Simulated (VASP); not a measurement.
TaN:

```
CELL_PARAMETERS angstrom
0.00000 2.17900 2.17900
2.17900 0.00000 2.17900
2.17900 2.17900 0.00000
ATOMIC_POSITIONS crystal
Ta 0.50000 0.50000 0.50000
N 0.00000 0.00000 0.00000
```

Base run:

```yaml
Program: VASP 6.6.1
Functional: PBE
Potentials_or_basis: VASP PAW PBE potentials, release 64 (Ta_pv, N)
Cutoff: 520 eV
k_mesh: 7 × 7 × 7
Occupations: gaussian, width 0.05 eV
Spin: collinear spin, random start
Starting_moments: "[-0.17, 0.0] μB"
```

Its results: band gap on the k mesh none (metal or under the smearing width); pressure 15.3 GPa; net moment 0.00 μB per cell.

Q: The run is repeated on the same cell with these changes: moments at the start from [-0.17, 0.0] to [0.42, 0.0]; hubbard terms from none to Ta d U = 7 eV. What comes out?

A: Band gap on the k mesh none (metal or under the smearing width); pressure 38.9 GPa; net moment 0.00 μB per cell.

Caveats: so large a pressure means that the cell lies far from this level's equilibrium, or that cutoff or potentials fall short (some runs); the pressure on the cell as given is tens of GPa (some runs).

Not every run made on this cell is shown here.

Wall time of the runs with 2 atoms in the input: PBE+U single point, 13 s; PBE single point, 17 s. They ran on one MPI rank of Intel Xeon Platinum 8375C (Ice Lake). Launch command: `mpirun -np 1 vasp_std > vasp.out`. The times give a sense of scale, and aren't a controlled comparison. The hosts were shared with other jobs.
